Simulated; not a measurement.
Input, command and steps of a relaxation.

```yaml
crystal:
  lattice:
    - [3.6047343864, 0.0, 0.0]
    - [0.0, 3.6047343864, 0.0]
    - [0.0, 0.0, 3.6047343864]
  atoms:
    - { symbol: Ti, position: [0.0, 0.0, 0.0], spin: -0.43 }
    - { symbol: Co, position: [0.0, 0.5, 0.5], spin: 1.22 }
    - { symbol: Co, position: [0.5, 0.0, 0.5], spin: 1.22 }
    - { symbol: Co, position: [0.5, 0.5, 0.0], spin: 1.22 }
basis:
  ecutwfc: 420
kpoints:
  mp_grid: { grid: [12, 12, 12] }
hamiltonian:
  xc: pbe
  dispersion: d3bj
scf:
  occupations: { method: gaussian, width: 0.1 }
output:
  forces: true
  stress: true
  eigenvalues: true
  populations: true
magnetization:
  spin_polarized: true
relax:
  adjacent_minimum: "off"
  f_tol: 0.005
  max_steps: 50
  cell: { stress_tol: 0.05 }
```

```bash
dft run input.yaml --threads 1 --pin off --max-ram 2560MiB --backend cpu --events-out ev --progress --plain --runs-dir out
```

All numbers below come from an electronic-structure code, DFT PBE+D3(BJ), scalar-relativistic, plane waves, PAW.

Of 4 frames 4 are shown, positions in Å and forces in eV/Å; the SCF threshold varies from step to step. Steps run on the plane waves of an earlier cell, with a Pulay correction in the pressure. The basis is chosen afresh for the last frame, the zero of the energies, and at times for earlier ones too; energy and pressure step there, also at an unchanged geometry.

```xyz
4
Lattice="3.6047 0.0000 0.0000 0.0000 3.6047 0.0000 0.0000 0.0000 3.6047" Properties=species:S:1:pos:R:3:forces:R:3 pbc="T T T" step=1 free_energy_over_end_meV_per_atom=9.27 pressure_GPa=-6.98
Ti    0.0000    0.0000    0.0000    0.0000    0.0000    0.0000
Co    0.0000    1.8024    1.8024    0.0000    0.0000    0.0000
Co    1.8024    0.0000    1.8024    0.0000    0.0000    0.0000
Co    1.8024    1.8024    0.0000    0.0000    0.0000    0.0000
4
Lattice="3.5761 0.0000 0.0000 0.0000 3.5761 0.0000 0.0000 0.0000 3.5761" Properties=species:S:1:pos:R:3:forces:R:3 pbc="T T T" step=2 free_energy_over_end_meV_per_atom=0.87 pressure_GPa=-2.41
Ti    0.0000    0.0000    0.0000    0.0000    0.0000    0.0000
Co    0.0000    1.7881    1.7881    0.0000    0.0000    0.0000
Co    1.7881    0.0000    1.7881    0.0000    0.0000    0.0000
Co    1.7881    1.7881    0.0000    0.0000    0.0000    0.0000
4
Lattice="3.5614 0.0000 0.0000 0.0000 3.5614 0.0000 0.0000 0.0000 3.5614" Properties=species:S:1:pos:R:3:forces:R:3 pbc="T T T" step=3 free_energy_over_end_meV_per_atom=-0.29 pressure_GPa=0.04
Ti    0.0000    0.0000    0.0000    0.0000    0.0000    0.0000
Co    0.0000    1.7807    1.7807    0.0000    0.0000    0.0000
Co    1.7807    0.0000    1.7807    0.0000    0.0000    0.0000
Co    1.7807    1.7807    0.0000    0.0000    0.0000    0.0000
4
Lattice="3.5614 0.0000 0.0000 0.0000 3.5614 0.0000 0.0000 0.0000 3.5614" Properties=species:S:1:pos:R:3:forces:R:3 pbc="T T T" step=4 free_energy_over_end_meV_per_atom=0.00 pressure_GPa=0.02
Ti    0.0000    0.0000    0.0000    0.0000    0.0000    0.0000
Co    0.0000    1.7807    1.7807    0.0000    0.0000    0.0000
Co    1.7807    0.0000    1.7807    0.0000    0.0000    0.0000
Co    1.7807    1.7807    0.0000    0.0000    0.0000    0.0000
```

The run took 100 s on 1 thread of AMD EPYC 7R43 64-Core Processor (Zen 3), on a shared host, peak memory 0.61 GiB.